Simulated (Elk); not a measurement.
KBr:

```xyz
2
Lattice="0.0000 3.3000 3.3000 3.3000 0.0000 3.3000 3.3000 3.3000 0.0000" Properties=species:S:1:pos:R:3 pbc="T T T"
Br    3.3000    3.3000    3.3000
K     0.0000    0.0000    0.0000
```

Base run:

```yaml
Program: Elk 11.2.3 (patched build)
Functional: PBEsol
Potentials_or_basis: APW+lo
rgkmax: 8
k_mesh: 7 × 7 × 7
Occupations: fermi-dirac, width 0.05 eV
Spin: no spin polarisation
```

Its results: band gap on the k mesh 4.30 eV, direct.

Q: The run is repeated on the same cell with these changes: functional from PBEsol to LDA. What comes out?

A: Band gap on the k mesh 4.04 eV, direct.

Run times: of two timed runs behind this (inputs of 2 atoms), the shorter took 4.5 s of wall time and the longer 5.1 s, on 4 threads of AMD EPYC 9R45 (Zen 5). The hosts were shared with other jobs.
